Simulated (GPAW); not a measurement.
Runs of GPAW 26.7.0 on AlRh. Symmetry: Pm-3m, No. 221, cubic system. Conventional cell: a = 2.977 Å, b = 2.977 Å, c = 2.977 Å, α = 90.00°, β = 90.00°, γ = 90.00°. Rh (site symmetry m-3m) has 8 Al at 2.58 Å as nearest neighbours. Al (site symmetry m-3m) has 8 Rh at 2.58 Å as nearest neighbours. The cell comes from a database or a generator and needn't be the stable form of this composition.

```tsv
task	level	potentials or basis	U	cell	optimizer	fmax	max steps	convergence	band path	gap on the mesh (eV)	pressure (GPa)	relaxed volume (Å³/atom)
relaxation of cell and atoms	LDA+U	the program's PAW data sets (release 1.2.1) made for this functional, pw	Rh d U = 5 eV	relaxed	BFGS	0.02 eV/Å	60	-	-	none	0.0	(b)
relaxation of cell and atoms	PBEsol+D4	PAW data sets generated in the run's folder for this functional, pw	-	relaxed	BFGS	0.02 eV/Å	60	density=1e-05 forces=0.0001	-	none	0.0	12.99
relaxation of cell and atoms	LDA+U	the program's PAW data sets (release 1.2.1) made for this functional, pw	Rh d U = 4 eV	relaxed	BFGS	0.02 eV/Å	60	-	-	none	0.0	12.61
relaxation of cell and atoms	PBEsol	PAW data sets generated in the run's folder for this functional, pw	-	relaxed	BFGS	0.02 eV/Å	60	density=1e-05 forces=0.0001	-	none	0.0	13.24
relaxation of cell and atoms	LDA+U	the program's PAW data sets (release 1.2.1) made for this functional, pw	Rh d U = 8 eV	relaxed	BFGS	0.02 eV/Å	60	-	-	none	-0.1	(a)
band structure	PBEsol	PAW data sets generated in the run's folder for this functional, pw	-	as given	-	-	-	-	GXMGRX,MR	-	0.7	-
relaxation of cell and atoms	PBEsol+D3	PAW data sets generated in the run's folder for this functional, pw	-	relaxed	BFGS	0.02 eV/Å	60	density=1e-05 forces=0.0001	-	none	0.1	12.91
```

Alike in all rows: no spin polarisation; k mesh 9 × 9 × 9; cutoff (eV) 600; smearing fermi-dirac 0.05 eV.

**Question.** Estimate the missing entries.

**Answer.** (a) 12.28; (b) 12.53.

Caveats: the real-space grid changes only in steps as the cell moves (some runs); U without spin polarisation on a metal has little footing (some runs); the U is typed as a test and isn't derived for this compound (some runs); pairwise dispersion overbinds metals, which lowers pressure and volume (some runs).

A k mesh can miss the band edges, and the runs leave out spin-orbit coupling on Rh.

A gap of «none» marks a metal or a gap under the smearing width.

Not every run made on this cell is shown here.

Wall times with 2 atoms in the input: LDA+U cell relaxation (3 runs), 35 to 39 s each; PBEsol band structure, 39 s; PBEsol+D3 cell relaxation, 41 s; PBEsol cell relaxation, 41 s; PBEsol+D4 cell relaxation, 47 s. They ran on one thread of Arm Neoverse V1 or Arm Neoverse V2. The times give a sense of scale, and aren't a controlled comparison. The hosts were shared with other jobs, which can slow a run.
